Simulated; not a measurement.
Two inputs for ZrO2 with nitrogen replacing O

Cell: a supercell of ZrO2 (fluorite type, Fm-3m) built from a structure deposited in the COD (the entry's cell lengths or inner coordinates differ somewhat from later room-temperature determinations), with all atoms left at the host's positions.

Space group F-43m (No. 216); a = 10.1400 Å.

```
site  Wyckoff  site symmetry       x       y       z
 Zr1      16e            .3m  0.3750  0.1250  0.3750
 Zr4      16e            .3m  0.8750  0.8750  0.6250
   N       4a           -43m  0.5000  0.0000  0.5000
 O10      24g           2.mm  0.7500  0.0000  0.7500
 O16       4b           -43m  0.0000  0.5000  0.0000
 O17       4d           -43m  0.7500  0.7500  0.7500
 O18      24f           2.mm  0.0000  0.7500  0.0000
 O24       4c           -43m  0.2500  0.2500  0.2500
```

One atom of each set is listed; the run and its k-mesh use a cell of 24 atoms with edges of 7.17, 7.17, 7.17 Å.

Reference run. Level of theory: DFT, PBE, plane waves and PAW, scalar-relativistic, 420 eV cutoff, Γ-centred 3×3×3 k-points, Fermi–Dirac smearing 0.01 eV, cell charge -1.

Problem. The input is changed as follows: `hamiltonian.hubbard`: not typed → {sites: [{species: Zr, l: d, u_eff: 8.0}], double_counting: fll}. What happens to V_zz (10²¹ V/m²) and η?

Solution. 

```
site  V_zz reference  η reference  V_zz changed  η changed
 Zr1           -4.65         0.00         -6.54       0.00
 Zr4            0.55         0.00          0.62       0.00
   N            0.00            –          0.00          –
 O10            0.20         0.83         -0.35       0.88
 O18           -0.47         0.34         -0.56       0.52
```

The largest change of V_zz along a kept axis is on Zr1, from -4.65 to -6.54. In per cent, |V_zz| changes by +12 to +41 on Zr (all sites that start above 0.5). On O18 V_xx and V_yy change places (or their axes turn by over 50°), so the two values of η hide a larger change. On O10 the largest principal value lies along another axis in the second run, so the two V_zz can't be compared directly. Other sites without a gradient aren't listed. Its pressure is 17 GPa, against 5 GPa in the reference run. SCF iterations: 9 and 11.

On the reference run: The defect repeats with the cell of 24 atoms, so it feels its images: sites between two images don't show the values beside a lone defect, and zeros or small values of η there can come from the images' arrangement. This high-symmetry form of ZrO2 is unstable when cold, to shifts of the oxygen columns, towards the tetragonal form. The symmetry of the cell holds that distortion back, wholly or in part, and it would change the field gradients, the more the larger the distortion. A uniform background compensates the cell's charge. Without spin–orbit coupling (the program notes it for Zr) the gradients can shift by some per cent, and by up to a factor of two, as the program warns. The cell keeps the host's lattice, where the PBE pressure is 5 GPa (in a charged cell this depends on the convention for the mean potential). The neighbours have not yet relaxed around the defect (largest force 1.9 eV/Å), so a real crystal will differ.

Of two timed runs behind this (inputs of 24 atoms), the shorter took 23 s of wall time and the longer 32 s, on one thread of Arm Neoverse V1. Launch command: `dft run input.yaml --threads 1 --pin off --max-ram 2560MiB --backend cpu --events-out ev --progress --plain --runs-dir out`. The machines were shared with other jobs. The program was a development build.
